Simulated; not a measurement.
# What is wrong with this input? (AlNi)

The input below was meant for crystalline AlNi, with PBEsol, plane waves and PAW.

```yaml
crystal:
  lattice:
    - [1.938694, -1.95319015, 0.0]
    - [1.938694, 1.95319015, 0.0]
    - [0.0, 0.0, 3.0994300413]
  atoms:
    - { symbol: Al, position: [0.0, 0.0, 0.0] }
    - { symbol: Ni, position: [0.5, 0.5, 0.5] }
basis:
  ecutwfc: 420
kpoints:
  mp_grid: { grid: [16, 16, 14] }
  mesh: [4, 4, 4]
hamiltonian:
  xc: pbesol
scf:
  occupations: { method: gaussian, width: 0.1 }
output:
  forces: true
  stress: true
  eigenvalues: true
```

Command:

```bash
dft run input.yaml --threads 1 --pin off --max-ram 2560MiB --backend cpu --events-out ev --progress --plain --runs-dir out
```

Output, shortened:

```text
Error: YAML parse error: error: line 13 column 3: unknown field `mesh`, expected one of mp_grid, list, band_path, initial_grid, further_shifts
  --> <input>:13:3
   |
11 | kpoints:
12 |   mp_grid: { grid: [16, 16, 14] }
13 |   mesh: [4, 4, 4]
   |   ^ unknown field `mesh`, expected one of mp_grid, list, band_path, initial_grid, further_shifts
14 | hamiltonian:
15 |   xc: pbesol
   |
```

**Question.** Name the fault and the cure.

**Answer.** The fault is a key that the program doesn't know. The parser takes only the keys that it knows. The cure is the key removed, its setting being given under the right name.

Fix:

```diff
 kpoints:
-  mesh: [4, 4, 4]
```

With the mended input the run converges and gives a pressure of 0.35 GPa, no gap.

The mended run took 6.2 s on 1 thread of Intel(R) Xeon(R) 6975P-C (Granite Rapids) (shared host), peak memory 0.47 GiB.